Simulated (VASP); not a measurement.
# Zn (Fm-3m) in VASP: notebook, part 2 of 2

VASP 6.6.1.

## 3. Band structure, HSE06+D3 (volume scaled by 1.25)

Input file POSCAR:

```
Zn
1.0
    0.0000000000      2.1164907863      2.1164907863
    2.1164907863      0.0000000000      2.1164907863
    2.1164907863      2.1164907863      0.0000000000
Zn
1
Direct
    0.0000000000      0.0000000000      0.0000000000
```

Input file INCAR.step1:

```
  PREC = Accurate
  ENCUT = 200
  EDIFF = 1E-5
  ISMEAR = 0
  SIGMA = 0.2
  LREAL = False
  LASPH = True
  NELM = 100
  ALGO = Normal
  ISIF = 2
  LWAVE = True
  LCHARG = False
  NBANDS = 12
  GGA = PE
```

Input file INCAR.step2:

```
  PREC = Accurate
  ENCUT = 200
  EDIFF = 1E-6
  ISMEAR = 0
  SIGMA = 0.2
  LREAL = False
  LASPH = True
  NELM = 100
  ALGO = Normal
  ISIF = 2
  LWAVE = False
  LCHARG = False
  GGA = PE
  LHFCALC = True
  HFSCREEN = 0.2
  PRECFOCK = Normal
  IVDW = 11
  VDW_S6 = 1.0
  VDW_S8 = 0.109
  VDW_SR = 1.129
  VDW_SR8 = 1.0
  NBANDS = 12
  ISTART = 1
```

Input file KPOINTS:

```
regular mesh
0
Gamma
  6 6 6
```

Input file KPOINTS_OPT:

```
path GXWKGLUWLK,UX
10
line-mode
reciprocal
 0.0000000000  0.0000000000  0.0000000000  G
 0.5000000000  0.0000000000  0.5000000000  X

 0.5000000000  0.0000000000  0.5000000000  X
 0.5000000000  0.2500000000  0.7500000000  W

 0.5000000000  0.2500000000  0.7500000000  W
 0.3750000000  0.3750000000  0.7500000000  K

 0.3750000000  0.3750000000  0.7500000000  K
 0.0000000000  0.0000000000  0.0000000000  G

 0.0000000000  0.0000000000  0.0000000000  G
 0.5000000000  0.5000000000  0.5000000000  L

 0.5000000000  0.5000000000  0.5000000000  L
 0.6250000000  0.2500000000  0.6250000000  U

 0.6250000000  0.2500000000  0.6250000000  U
 0.5000000000  0.2500000000  0.7500000000  W

 0.5000000000  0.2500000000  0.7500000000  W
 0.5000000000  0.5000000000  0.5000000000  L

 0.5000000000  0.5000000000  0.5000000000  L
 0.3750000000  0.3750000000  0.7500000000  K

 0.6250000000  0.2500000000  0.6250000000  U
 0.5000000000  0.0000000000  0.5000000000  X
```

Potentials or basis: VASP PAW PBE potentials, release 64 (Zn).

On the command line:

```console
> cat potpaw_PBE.64/Zn/POTCAR > POTCAR
> cp INCAR.step1 INCAR
> mpirun -np 1 vasp_std > vasp.out
> cp INCAR.step2 INCAR
> mpirun -np 1 vasp_std > vasp.out
```

Run time: 6.1 min. Hardware: 1 thread of Intel Xeon 6975P-C (Granite Rapids), shared host; peak memory 0.2 GiB.

The run converged, but a check on its numbers failed (symmetry, net force, bounds or a known fault of this set-up), so they aren't taken as properties of the crystal.

Caveat: the k mesh is coarse (spacing up to 0.43 Å⁻¹), so the values aren't converged, least of all with exact exchange; the cutoff lies under the usual one of these potentials, so the numbers hold a large basis-set error; the PAW data sets were made with another functional, which shifts forces and pressure a little; pairwise dispersion overbinds metals, which lowers pressure and volume.

## 4. Equation of state, LDA, 12.99 Å³/atom (a relaxed cell with its volume scaled by 0.96)

Input file INCAR:

```
PREC     = Accurate       # precision mode
ENCUT    = 520            # plane-wave cutoff, eV
EDIFF    = 1E-6           # SCF threshold, eV
ISMEAR   = -1             # smearing method
SIGMA    = 0.05           # smearing width, eV
LREAL    = F              # projectors in reciprocal space
LASPH    = T              # aspherical terms in the spheres
NELM     = 80             # most SCF steps
ALGO     = Fast           # electronic algorithm
ISIF     = 2              # what is computed and relaxed
LWAVE    = F              # write WAVECAR
LCHARG   = F              # write CHGCAR
```

Input file KPOINTS:

```
regular mesh
0
Gamma
  10 10 10
```

Input file POSCAR:

```
Zn                                      
1.0
    0.0000000000      1.8656747202      1.8656747202
    1.8656747202     -0.0000000000      1.8656747202
    1.8656747202      1.8656747202     -0.0000000000
  Zn            
     1
Direct
     0.0000000000000000    0.0000000000000000    0.0000000000000000
```

Potentials or basis: VASP PAW LDA potentials, release 64 (Zn).

On the command line:

```console
> cat potpaw_LDA.64/Zn/POTCAR > POTCAR
> mpirun -np 1 vasp_std > vasp.out
```

It took 4.6 s on 1 thread of Intel Xeon Platinum 8259CL at 2.50GHz (Skylake/Cascade Lake), shared host; peak memory 0.12 GiB.

The run converged. Its results:

```yaml
Free_energy: -1.8442 eV
Pressure: 4.9 GPa
Band_gap_on_the_k_mesh: none (metal or under the smearing width)
```

## 5. Equation of state, LDA, 13.26 Å³/atom (a relaxed cell with its volume scaled by 0.98)

INCAR is that of step 4.

KPOINTS is that of step 4.

Input file POSCAR:

```
Zn                                      
1.0
    0.0000000000      1.8785418490      1.8785418490
    1.8785418490     -0.0000000000      1.8785418490
    1.8785418490      1.8785418490     -0.0000000000
  Zn            
     1
Direct
     0.0000000000000000    0.0000000000000000    0.0000000000000000
```

On the command line:

```console
> cat potpaw_LDA.64/Zn/POTCAR > POTCAR
> mpirun -np 1 vasp_std > vasp.out
```

Wall time 4.7 s (1 thread of Intel Xeon Platinum 8259CL at 2.50GHz (Skylake/Cascade Lake), shared host); peak memory 0.12 GiB.

The run converged. Its results:

```yaml
Free_energy: -1.8501 eV
Pressure: 2.4 GPa
Band_gap_on_the_k_mesh: none (metal or under the smearing width)
```

## 6. Equation of state, LDA, 13.53 Å³/atom

INCAR is that of step 5.

KPOINTS is that of step 5.

Input file POSCAR:

```
Zn                                      
1.0
    0.0000000000      1.8912350844      1.8912350844
    1.8912350844     -0.0000000000      1.8912350844
    1.8912350844      1.8912350844     -0.0000000000
  Zn            
     1
Direct
     0.0000000000000000    0.0000000000000000    0.0000000000000000
```

Potentials or basis: VASP PAW LDA potentials, release 64 (Zn).

On the command line:

```console
> cat potpaw_LDA.64/Zn/POTCAR > POTCAR
> mpirun -np 1 vasp_std > vasp.out
```

Run time: 4.6 s. Hardware: 1 thread of Intel Xeon Platinum 8259CL at 2.50GHz (Skylake/Cascade Lake), shared host; peak memory 0.11 GiB.

It converged, with:

* Free energy: -1.8522 eV
* Pressure: 0.2 GPa
* Band gap on the k mesh: none (metal or under the smearing width)

## 7. Equation of state, LDA, 13.80 Å³/atom (a relaxed cell with its volume scaled by 1.02)

INCAR is that of step 6.

KPOINTS is that of step 6.

Input file POSCAR:

```
Zn                                      
1.0
    0.0000000000      1.9037601851      1.9037601851
    1.9037601851     -0.0000000000      1.9037601851
    1.9037601851      1.9037601851     -0.0000000000
  Zn            
     1
Direct
     0.0000000000000000    0.0000000000000000    0.0000000000000000
```

On the command line:

```console
> cat potpaw_LDA.64/Zn/POTCAR > POTCAR
> mpirun -np 1 vasp_std > vasp.out
```

It took 4.7 s on 1 thread of Intel Xeon Platinum 8259CL at 2.50GHz (Skylake/Cascade Lake), shared host; peak memory 0.12 GiB.

It converged, with:

```yaml
Free_energy: -1.8508 eV
Pressure: -1.7 GPa
Band_gap_on_the_k_mesh: none (metal or under the smearing width)
```

## 8. Equation of state, LDA, 14.07 Å³/atom (a relaxed cell with its volume scaled by 1.04)

INCAR is that of step 7.

KPOINTS is that of step 7.

Input file POSCAR:

```
Zn                                      
1.0
    0.0000000000      1.9161226106      1.9161226106
    1.9161226106     -0.0000000000      1.9161226106
    1.9161226106      1.9161226106     -0.0000000000
  Zn            
     1
Direct
     0.0000000000000000    0.0000000000000000    0.0000000000000000
```

On the command line:

```console
> cat potpaw_LDA.64/Zn/POTCAR > POTCAR
> mpirun -np 1 vasp_std > vasp.out
```

Run time: 4.6 s. Hardware: 1 thread of Intel Xeon Platinum 8259CL at 2.50GHz (Skylake/Cascade Lake), shared host; peak memory 0.12 GiB.

It converged, with:

```
Free energy            : -1.8465 eV
Pressure               : -3.4 GPa
Band gap on the k mesh : none (metal or under the smearing width)
```

## 9. Equation of state, LDA

Potentials or basis: VASP PAW LDA potentials, release 64 (Zn).

No new run: the results of the series are fitted here.

What came out:

- Equilibrium volume: 13.55 Å³/atom
- Bulk modulus: 100 GPa
- Pressure derivative of the bulk modulus: 5.7 (rough: it moves with the points fitted)

Energy against volume, from the lowest point:
```tsv
volume (Å³/atom)	energy (meV/atom)
12.988	8.02
13.258	2.06
13.529	0.00
13.800	1.36
14.070	5.70
```
